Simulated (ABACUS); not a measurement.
The system is TbC2.

```xyz
3
Lattice="-1.8390 1.8390 3.1030 1.8390 -1.8390 3.1030 1.8390 1.8390 -3.1030" Properties=species:S:1:pos:R:3 pbc="T T T"
Tb    0.0000    0.0000    0.0000
C     0.0000    0.0000    3.7484
C     0.0000    0.0000    2.4576
```

- Program: ABACUS 3.10.1
- Task: single point
- Functional: PBE
- Potentials or basis: PseudoDojo NC SR 0.4.1 PBE standard, lanthanides 3+ (f in core)
- Cutoff: 1116 eV
- Density cutoff: 4463 eV
- Basis: plane waves
- k mesh: 10 × 10 × 10
- Occupations: fermi-dirac, width 0.05 eV
- Spin: collinear spin, ferromagnetic start
- Starting moments: [1.0, 1.0, 1.0] μB

On this cell: largest force 0.477 eV/Å; net moment 0.00 μB per cell; band gap on the k mesh none (metal or under the smearing width).

The same run follows on a disturbed copy (atoms moved at random, drawn with an rms of 0.05 Å):

```
Tb C
1.0
    -1.83900    1.83900    3.10300
     1.83900   -1.83900    3.10300
     1.83900    1.83900   -3.10300
Tb C
1 2
Direct
  0.98932 0.99728 0.99171
  0.60766 0.60946 0.99869
  0.39535 0.38670 0.00159
```

What does the disturbed cell give?

The energy (extrapolated to zero smearing) moves by +34.8 meV/atom; largest force 3.118 eV/Å; net moment 0.00 μB per cell; band gap on the k mesh none (metal or under the smearing width).

Forces in eV/Å, atoms in the order of the input:
```
Tb  -0.037  0.244  0.165
C   -0.069  0.032 -3.117
C    0.106 -0.276  2.953
```

Caveats: the magnetic or orbital state may not be the lowest; all typed moments are zero, and the program then starts from 1 μB on every atom; there are fewer bands than atomic start orbitals, so a level may be missed at k points of high symmetry; spin-orbit coupling is left out, which moves the levels of the heavy elements; the 4f electrons are frozen in the core as for a trivalent ion, so they carry no moment and show no levels.

Cost: of two timed runs behind this (PBE single point; inputs of 3 atoms), the shorter took 34 s of wall time and the longer 2.7 min, on 4 MPI ranks of AMD EPYC 9R45 (Zen 5). Launch command: `OMP_NUM_THREADS=1 mpirun -np 4 abacus > log`. The hosts were shared with other jobs, which can slow a run.
